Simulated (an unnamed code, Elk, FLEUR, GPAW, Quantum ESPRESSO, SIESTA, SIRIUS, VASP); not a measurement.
One calculation of Bi2Te3, 9 ways

```xyz
5
Lattice="2.1930 1.2661 10.1657 -2.1930 1.2661 10.1657 0.0000 -2.5323 10.1657" Properties=species:S:1:pos:R:3 pbc="T T T"
Bi    0.0000    0.0000   18.2982
Bi    0.0000    0.0000   12.1988
Te    0.0000    0.0000   24.1079
Te    0.0000    0.0000    6.3891
Te    0.0000    0.0000    0.0000
```

Alike in all runs: task single point; functional PBEsol; k mesh 7 × 7 × 7; occupations fermi-dirac, width 0.05 eV; no spin polarisation; no spin-orbit coupling. Pressure is positive in compression and, in plane waves, holds the error of the finite cutoff.

```tsv
program and potentials	plane-wave cutoff (eV)	notes	pressure (GPa)	largest force (eV/Å)
Quantum ESPRESSO, PseudoDojo 0.4.1 SR PBEsol standard	1088	15.6 valence electrons an atom on average	-0.53	0.091
SIRIUS, PseudoDojo 0.4.1 PBEsol standard (scalar relativistic)	1102	15.6 valence electrons an atom on average	-0.52	0.091
unnamed code, all-electron LAPW, scalar-relativistic	-	-	-0.58	0.112
Elk, all-electron APW+lo, large basis	-	-	-	0.103
SIRIUS, all-electron FP-LAPW, apw+lo standard	-	-	-	0.110
GPAW, PAW data sets generated for this functional	600	9.6 valence electrons an atom on average	?	?
VASP, PBE PAW files Bi_d, Te, 520 eV	520	potentials made for PBE; 9.6 valence electrons an atom on average	-0.58	0.096
SIESTA, files PseudoDojo sr-pbesol-0.4.1-standard, DZP (energy shift 0.003 Ry; two zetas on semicore shells)	-	atomic basis; 15.6 valence electrons an atom on average	0.21	0.117
FLEUR, all-electron, FLAPW	-	-	-	0.110
```

Estimate from the other rows what the run with GPAW, PAW data sets generated for this functional gave.

Pressure -0.81 GPa; largest force 0.119 eV/Å. The other rows, which needn't bracket it: pressure -0.58 to 0.21; largest force 0.091 to 0.117.

Timing (inputs of 5 atoms), wall time: PBEsol single point in the unnamed code, 25 s on 4 threads. Time covers all that its run computed. The hosts were shared, and the unnamed code was a development build. Quantum ESPRESSO was version 7.5.
